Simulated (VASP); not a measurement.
ZnPt:

```
Zn Pt
1.0
     2.86400    0.00000    0.00000
     0.00000    2.86400    0.00000
     0.00000    0.00000    3.51000
Zn Pt
1 1
Direct
  0.50000 0.50000 0.50000
  0.00000 0.00000 0.00000
```

```yaml
Program: VASP 6.6.1
Task: relaxation of cell and atoms
Functional: PBEsol
Potentials_or_basis: VASP PAW PBE potentials, release 64 (Zn, Pt)
Cutoff: 600 eV
k_mesh: 8 × 8 × 6
Occupations: fermi-dirac, width 0.05 eV
Spin: no spin polarisation
```

At the start: pressure -5.5 GPa; volume 14.40 Å³/atom.

Q: Where does the relaxation end?

A: Over 6 steps the energy falls by 7.7 meV/atom and the volume is 13.99 Å³/atom (-2.8 %); space group P4/mmm (No. 123, to 0.05 Å).

Step by step:
```
step  energy change (eV)  largest force (eV/Å)  pressure (GPa)  volume (Å³)
   1              0.0000                0.0000           -5.50        28.79
   2              0.0203                0.0000            9.85        26.78
   3             -0.0149                0.0000            0.01        27.98
   4             -0.0149                0.0000            0.06        27.96
   5             -0.0153                0.0000           -0.09        27.97
   6             -0.0155                0.0000            0.04        27.98
```

Final structure:
```
Zn Pt
1.0
     2.82527    0.00000    0.00000
     0.00000    2.82527    0.00000
     0.00000    0.00000    3.50496
Zn Pt
1 1
Cartesian
  1.4126 1.4126 1.7525
  0.0000 0.0000 0.0000
```

Caveat: the PAW data sets were made with another functional, which shifts forces and pressure a little.

Time and hardware: the PBEsol cell relaxation behind this (2 atoms in its input) took 82 s of wall time on one MPI rank of AMD EPYC 7R13 (Zen 3). Launch command: `mpirun -np 1 vasp_std > vasp.out`. The host was shared with other jobs, which can slow a run.
